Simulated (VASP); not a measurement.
Crystal: Te2Pd (Merenskyite).

```xyz
3
Lattice="4.0365 0.0000 0.0000 -2.0183 3.4957 0.0000 0.0000 0.0000 5.1262" Properties=species:S:1:pos:R:3 pbc="T T T"
Te    2.0183    1.1652    3.8446
Te    0.0000    2.3305    1.2815
Pd    0.0000    0.0000    0.0000
```

Base run:

```yaml
Program: VASP 6.6.1
Functional: PBEsol
Potentials_or_basis: VASP PAW PBE potentials, release 64 (Te, Pd)
Cutoff: 520 eV
k_mesh: 8 × 8 × 5
Occupations: fermi-dirac, width 0.05 eV
Spin: no spin polarisation
```

Its results: pressure 2.4 GPa; largest force 0.722 eV/Å.

Problem. The run is repeated on the same cell with these changes: functional from PBEsol to LDA; potentials or basis from VASP PAW PBE potentials, release 64 (Te, Pd) to VASP PAW LDA potentials, release 64 (Te, Pd). What comes out?

Solution. Pressure 0.5 GPa; largest force 0.591 eV/Å.

Caveats: the cell's inner coordinates are idealised or old, which leaves forces on the atoms; the PAW data sets were made with another functional, which shifts forces and pressure a little (some runs).

Wall time of the runs with 3 atoms in the input: PBEsol band structure, 62 s; LDA band structure, 88 s. They ran on one MPI rank of AMD EPYC 9R14 (Zen 4). Launch command: `mpirun -np 1 vasp_std > vasp.out`. The times give a sense of scale, and aren't a controlled comparison. The hosts were shared with other jobs, which can slow a run.
